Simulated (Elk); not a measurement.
# Cu3Pd: levels along high-symmetry lines

```yaml
crystal:
  lattice:
    - [3.69700, 0.00000, 0.00000]
    - [0.00000, 3.69700, 0.00000]
    - [0.00000, 0.00000, 3.65900]
  atoms:
    - { symbol: Cu, position: [0.00000, 0.50000, 0.50000] }
    - { symbol: Cu, position: [0.50000, 0.00000, 0.50000] }
    - { symbol: Cu, position: [0.50000, 0.50000, 0.00000] }
    - { symbol: Pd, position: [0.00000, 0.00000, 0.00000] }
```

Atoms are numbered in the order listed.

The geometry is COD entry 1525112, unchecked; take it as a test cell.

Spin polarisation is left out, and whether a magnetic state lies lower isn't shown here.

All numbers below come from DFT, PBE, all-electron APW+lo, Dirac cores, scalar-relativistic bands (Elk 11.2.3 with local patches).

Sampling and basis: a Γ-centred 9×9×9 k mesh, Fermi–Dirac smearing of 0.0816 eV, R·Kmax = 8 on the mean sphere radius, lmax = 10, no spin polarisation; no run of a second program bears this one out, and levels, gaps and moments can depend on Elk's basis and start.

Points in fractions of the reciprocal vectors of this cell: Γ (0, 0, 0), X (0, 0.5, 0), M (0.5, 0.5, 0), Z (0, 0, 0.5), R (0, 0.5, 0.5), A (0.5, 0.5, 0.5). The path joins them by straight lines in the order Γ–X–M–Γ–Z–R–A–Z–X; legs that retrace an earlier one aren't tabulated. Energies are in eV from the Fermi level.

Problem. List the levels at Γ between -20 and 10 eV.

Solution. -8.69, -5.18, -5.17, -4.42, -4.42 (×2), -4.30, -2.70 (×2), -2.64, -1.81, -1.76, -1.29, -1.18, -1.16 (×2), -0.84, -0.83, -0.44, -0.39 (×2), 1.98 (×2), 2.19, 8.22, 8.24, 8.49.

Problem. List the levels at M between -20 and 10 eV.

Solution. -5.14, -4.13 (×2), -4.09, -3.54 (×2), -3.34, -3.10, -3.02, -2.95, -2.87 (×2), -2.16 (×2), -2.15, -1.98, -1.87, -1.85, -1.61 (×2), 0.01 (×2), 1.06, 1.18, 9.42.

Problem. List the levels at Z between -20 and 10 eV.

Solution. -6.02, -6.00, -4.40, -3.84, -3.61, -3.60 (×2), -3.29, -3.03 (×2), -2.23, -2.22, -2.00 (×2), -1.89, -1.87 (×2), -1.59, -1.50, -1.21, -1.18, -0.47, 6.98 (×2), 7.17 (×2), 8.01, 8.62.

Problem. What is the band gap?

Solution. none: with an odd electron count and no spin polarisation the bands can't all be full, a metal in this set-up (spin order or a larger cell could open a gap).

Timing: the Elk run behind this (4 atoms in its input) took 5.6 min of wall time on one thread of Arm Neoverse N1. Launch command: `OMP_NUM_THREADS=1 elk`. The host was shared with other jobs, which can slow a run.
